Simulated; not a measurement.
# SbSBr: gradients before and after relaxing the atoms

Start: a structure deposited in the COD.

Space group Pnma (No. 62); a = 8.2600, b = 3.9700, c = 9.7900 Å.

```
site  Wyckoff  site symmetry       x       y       z
  Sb       4c            .m.  0.1205  0.2500  0.8674
   S       4c            .m.  0.8376  0.2500  0.9544
  Br       4c            .m.  0.5133  0.2500  0.1773
```

One atom of each set is listed.

Level of theory: DFT, PBE, plane waves and PAW, scalar-relativistic, 420 eV cutoff, Γ-centred 4×7×3 k-points, Fermi–Dirac smearing 0.02 eV.

The largest force at the start is 0.21 eV/Å. Relaxing the ions at fixed cell moves them by 0.017 Å at most (atom 5, S) and 0.014 Å rms. End positions:

Sb (0.1213, 0.2500, 0.8668)
S (0.8358, 0.2500, 0.9535)
Br (0.5152, 0.2500, 0.1773)

```tsv
site	moved (Å)	first shell before	first shell after	V_zz before (10²¹ V/m²)	η before
Sb	0.009	3 S at 2.49–2.67 Å, 2 Br at 2.94 Å; also 1 S at 3.63 Å, 2 Br at 3.64 Å	3 S at 2.51–2.68 Å, 2 Br at 2.94 Å; also 1 S at 3.60 Å, 2 Br at 3.63 Å	-20.6	0.15
S	0.017	3 Sb at 2.49–2.67 Å	3 Sb at 2.51–2.68 Å	-5.93	0.99
Br	0.016	2 Sb at 2.94 Å, angle 85°; also 2 Sb at 3.64 Å	2 Sb at 2.94 Å, angle 85°; also 2 Sb at 3.63 Å	-21.1	0.37
```

Task: What are V_zz and η after the relaxation?

Result: 

```
site  V_zz after  η after  change of V_zz
  Sb      -19.57     0.15           +1.03
   S        5.66     0.97               –
  Br       -21.1     0.39           -0.04
```

The largest change of V_zz along a kept axis is on Sb, from -20.6 to -19.57. In per cent, |V_zz| changes by -5 on Sb, 0 on Br (all sites that start above 0.5, bar those whose gradient vanishes or changes sign or whose main axis turns by over 40°). On S the largest principal value lies along another axis in the second run, so the two V_zz can't be compared directly.

Without spin–orbit coupling (the program notes it for Sb) the gradients can shift by some per cent, and by up to a factor of two, as the program warns. With these PAW files V_zz is typically within 2 to 3 % of all-electron values, but misses above 10 % occur on Sb.

Time and hardware: of two timed runs behind this (inputs of 12 atoms), the shorter took 48 s of wall time and the longer 1.8 min, on one thread of Arm Neoverse V1. Launch command: `dft run input.yaml --threads 1 --pin off --max-ram 2560MiB --backend cpu --events-out ev --progress --plain --runs-dir out`. The hosts were shared with other jobs. The program was a development build.
